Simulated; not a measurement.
TiPd3: the effect of functional

TiPd3:

```
Pd Ti
1.0
     3.82000    0.00000    0.00000
     0.00000    3.82000    0.00000
     0.00000    0.00000    3.82000
Pd Ti
3 1
Direct
  0.50000 0.50000 0.00000
  0.50000 0.00000 0.50000
  0.00000 0.50000 0.50000
  0.00000 0.00000 0.00000
```

Alike in all runs:

* Program: an electronic-structure code
* Task: band structure
* Potentials or basis: all-electron LAPW, scalar-relativistic
* Cutoff: 258 eV
* Basis error allowed: 0.002 eV/atom
* k mesh: 7 × 7 × 7
* Occupations: fermi-dirac, width 0.05 eV
* Spin: no spin polarisation

Q: One run gave: pressure 8.4 GPa. Which functional did it use?
A. LDA
B. PBEsol
C. r2SCAN

A: B.

```tsv
functional	pressure (GPa)
PBEsol	8.4
LDA	2.4
r2SCAN	13.0
```

Not every run made on this cell is shown here.

Run times: 3 timed runs behind this (inputs of 4 atoms) took 12 to 15 s of wall time each, on 2 threads of Intel Xeon 6975P-C (Granite Rapids). The hosts were shared, so the times are rough. The program was a development build.
